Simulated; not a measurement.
Debugging a check of PAW against all-electron LAPW of Ir, space group P6_3/mmc (the DFT code, driven from Python).

Run as a notebook:

```python
import dft
import numpy as np
from tabulate import tabulate
```

```python
def count_gap(report):
    # lowest empty less highest filled band, counting bands; zero where they overlap
    return max(report.get("gap_by_band_count_ev") or 0.0, 0.0)

ir = (
    dft.Lattice.from_parameters(2.751378, 2.751378, 4.46229, alpha=90.0, beta=90.0, gamma=120.0)
    .atom("Ir", (2 / 3, 1 / 3, 0.75))
    .atom("Ir", (1 / 3, 2 / 3, 0.25))
)

ir.resolved().sites[-1]
```

    Site(symbol='Ir', position=(0.3333333333333333, 0.6666666666666666, 0.25), moment=None, axis=None, held=None, saved=None)

```python
calc = (
    ir.calculation()
    .occupations("Marzari-Vanderbilt")
    .kpoints(14, 14, 8)
    .functional("LDA")
    .basis(40)
    .scf(max_iterations=90)
    .stress()
    .forces()
    .band_table()
)
variants = {
    "PAW": calc.pseudopotentials("paw"),
    "LAPW": calc.pseudopotentials("all_electron", lapw=True),
}
rows = []
for label, variant in variants.items():
    r = variant.run(threads=1).report
    levels = np.array(r["eigenvalues_ev"][0]) - r["fermi_energy_ev"]
    print(label, "levels at the first k-point near E_F:", np.round(levels[np.abs(levels) < 5], 3))
    rows.append((label, r["n_electrons"], np.trace(r["stress_gpa"]) / 3, count_gap(r)))
print(tabulate(rows, headers=["treatment", "electrons in bands", "P GPa", "gap by band count eV"], floatfmt=".4f", tablefmt="pipe"))
```

    Traceback (most recent call last):
      File "<cell 3>", line 18, in <module>
        r = variant.run(threads=1).report
            ~~~~~~~~~~~^^^^^^^^^^^
      ...
    dft.RefusalError: inconsistent input (basis.ecutwfc, kpoints): the smallest per-k basis holds n_pw = 13 plane waves (k-point 110, counted from 0 among those solved) but the deck needs at least 18 band(s) per channel, and no run solves more bands than the smallest per-k basis has plane waves; raise basis.ecutwfc until the smallest per-k basis, which caps the automatic band count, holds at least 18 plane waves

Why does it end like this?

The fault: the plane-wave cutoff is far below what the potentials need. Mended:

```diff
--- before
+++ after
@@
     .functional("LDA")
-    .basis(40)
     .scf(max_iterations=90)
```

Run as a notebook:

(earlier cells as before)

In [3]:
```python
calc = (
    ir.calculation()
    .occupations("Marzari-Vanderbilt")
    .kpoints(14, 14, 8)
    .functional("LDA")
    .scf(max_iterations=90)
    .stress()
    .forces()
    .band_table()
)
variants = {
    "PAW": calc.pseudopotentials("paw"),
    "LAPW": calc.pseudopotentials("all_electron", lapw=True),
}
rows = []
for label, variant in variants.items():
    r = variant.run(threads=1).report
    levels = np.array(r["eigenvalues_ev"][0]) - r["fermi_energy_ev"]
    print(label, "levels at the first k-point near E_F:", np.round(levels[np.abs(levels) < 5], 3))
    rows.append((label, r["n_electrons"], np.trace(r["stress_gpa"]) / 3, count_gap(r)))
print(tabulate(rows, headers=["treatment", "electrons in bands", "P GPa", "gap by band count eV"], floatfmt=".4f", tablefmt="pipe"))
```
```text
DeckWarning: basis.ecutwfc = 420 eV, auto-derived from the records' recommended cutoffs: set by Ir (normal level)
PAW levels at the first k-point near E_F: [-3.783 -3.679 -3.679 -3.053 -3.053 -2.286 -2.286 -0.735  0.258  0.258]
LAPW levels at the first k-point near E_F: [-3.782 -3.678 -3.678 -3.052 -3.052 -2.285 -2.285 -0.736  0.258  0.258]
| treatment   |   electrons in bands |    P GPa |   gap by band count eV |
|:------------|---------------------:|---------:|-----------------------:|
| PAW         |              34.0000 | -17.9521 |                 0.0000 |
| LAPW        |              82.0000 | -17.9360 |                 0.0000 |
```

Reading the output:
- Absolute energies stand on the zero of these potentials, so only differences at equal settings mean something. A total without «per atom» is that of the cell as typed.
- A gap by band count of zero or less means overlapping bands, a metal.
- At these settings the cell as given stands under about -18 GPa, so it isn't at this functional's equilibrium volume.
- This isn't the structure that Ir takes at ambient conditions.
- Levels are Kohn-Sham eigenvalues on this mesh, without spin-orbit coupling.
- Warnings are shown shortened and without file and line.
- Pressure is positive in compression; the treatments may keep other shells as core, so totals and counts of electrons can differ.
- By the engine's processor time: 56 s on 1 thread of Intel(R) Xeon(R) Processor @ 2.30GHz (shared host), peak memory 0.96 GiB.
